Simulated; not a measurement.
Two inputs for CuHO

Cell: an entry of the Crystallography Open Database (COD), taken as it stands.

```
CELL_PARAMETERS angstrom
5.69990 0.00000 0.00000
-0.02469 5.87575 0.00000
-0.36163 -0.16023 8.05650
ATOMIC_POSITIONS crystal
Cu 0.53953 0.74364 0.37534
Cu 0.26006 0.00768 0.13408
Cu 0.25201 0.49314 0.11801
Cu 0.03006 0.75000 0.37882
Cu 0.76373 0.00984 0.62895
Cu 0.48743 0.75473 0.87074
Cu 0.25567 0.48674 0.61743
Cu 0.97811 0.75244 0.87471
H 0.68160 0.02850 0.18601
H 0.53483 0.33548 0.42554
H 0.96635 0.35186 0.30428
H 0.66269 0.47217 0.05776
H 0.18109 0.03043 0.58279
H 0.48657 0.16238 0.81989
H 0.95001 0.15213 0.95113
H 0.84335 0.46880 0.67208
O 0.95796 0.01619 0.01972
O 0.55048 0.02877 0.26150
O 0.51982 0.46992 0.98471
O 0.96729 0.48740 0.23546
O 0.04206 0.02885 0.50578
O 0.47595 0.02936 0.74389
O 0.54044 0.46877 0.50132
O 0.98437 0.47411 0.74707
```

Atom numbers follow the list; atoms alike are taken as one site, whose name carries the number of the first.

Reference run. The numbers come from a DFT calculation (PBE, plane waves and PAW, scalar-relativistic, 420 eV cutoff, Γ-centred 4×4×3 k-points, Fermi–Dirac smearing 0.02 eV).

(1) The input is changed as follows: `basis.ecutwfc`: not typed → 250 eV. What happens to V_zz (10²¹ V/m²) and η?

## Answers

(1) 

```tsv
site	atom	V_zz reference	η reference	V_zz changed	η changed
Cu1	1	-3.62	0.22	-5.55	0.13
Cu2	2	-3.93	0.25	-5.70	0.16
Cu3	3	-4.04	0.30	-5.85	0.21
Cu4	4	-3.82	0.14	-5.65	0.09
Cu5	5	-3.98	0.40	-5.93	0.26
Cu6	6	-3.61	0.14	-5.55	0.10
Cu7	7	-4.03	0.42	-5.96	0.29
Cu8	8	-3.64	0.33	-5.60	0.23
H9	9	3.63	0.02	3.30	0.03
H10	10	3.72	0.03	3.42	0.03
O18	18	8.93	0.50	8.03	0.43
O24	24	8.92	0.64	8.16	0.53
```

The largest change of V_zz is on Cu8, from -3.64 to -5.60. In per cent, |V_zz| changes by +45 to +54 on Cu, -9 to -8 on H, -10 to -9 on O (all sites that start above 0.5). The table leaves out 12 of the 24 sites, with |V_zz| up to 9.64; their tensors move by 1.10 at most along any direction. The statements above cover all sites. SCF iterations: 12 and 14. New warnings: cutoff below recommended. In the changed run the cutoff of 250 eV lies below the one recommended for these PAW files, so its values aren't converged ones.

On the reference run: At this cell the principal stresses reach 5 GPa in size with PBE, which can matter for small gradients. The largest force is 0.5 eV/Å, so the atoms aren't at the calculated equilibrium and relaxing them would move these values. Semilocal functionals underestimate gradients at Cu(I) with two or three neighbours, in Cu₂O by a fifth to nearly a half.

Of two timed runs behind this (inputs of 24 atoms), the shorter needed 56 s of wall time and the longer 88 s, on 2 threads of Arm Neoverse V2. Launch command: `dft run input.yaml --threads 2 --pin off --max-ram 5120MiB --backend cpu --events-out ev --progress --plain --runs-dir out`. The hosts were shared, and the program was a development build.
